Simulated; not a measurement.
Crystal: FeO2.

```
Fe O
1.0
     1.49585    0.86363    4.92114
    -1.49585    0.86363    4.92114
     0.00000   -1.72726    4.92114
Fe O
1 2
Direct
  0.50000 0.50000 0.50000
  0.23208 0.23208 0.23208
  0.76792 0.76792 0.76792
```

The cell comes from a database or a generator and needn't be the stable form of this composition.

Base run:

* Program: an electronic-structure code
* Functional: PBEsol
* Potentials or basis: built-in PAW
* Cutoff: 420 eV (not typed: the program's choice for these potentials)
* k mesh: 10 × 10 × 10
* Occupations: fermi-dirac, width 0.05 eV
* Spin: collinear spin, ferromagnetic start
* Starting moments: [3.0, 0.0, 0.0] μB
* Hubbard terms: Fe d U = 3 eV

Its results: band gap on the k mesh none (metal or under the smearing width); pressure -7.4 GPa; net moment 4.00 μB per cell; site moments Fe +3.45; O +0.09 μB; largest force 0.542 eV/Å.

After a change of settings the same cell gave: band gap on the k mesh none (metal or under the smearing width); pressure -2.7 GPa; net moment 4.00 μB per cell; site moments Fe +3.68; O -0.03 μB; largest force 0.184 eV/Å. Which change was it?
A. hubbard terms from Fe d U = 3 eV to Fe d U = 6 eV
B. hubbard terms from Fe d U = 3 eV to Fe d U = 4 eV
C. hubbard terms from Fe d U = 3 eV to none; hubbard projectors from ortho-atomic (the default) to none

A.

Caveats: the magnetic or orbital state may not be the lowest; a cell with one magnetic atom can't hold antiferromagnetic order, which such compounds often take; the PAW data sets come from PBE, with cores solved anew for the run's functional, which leaves a small shift of forces and pressure.

Time and hardware: 5 timed runs behind this (inputs of 3 atoms) needed 16 s to 2.6 min of wall time each (median 20 s), on 2 threads of Arm Neoverse V2. Launch command: `dft run input.yaml --threads 2 --pin off --max-ram 5632MiB --backend cpu --events-out ev --progress --plain --runs-dir out`. The hosts were shared, so the times are rough. The program was a development build.
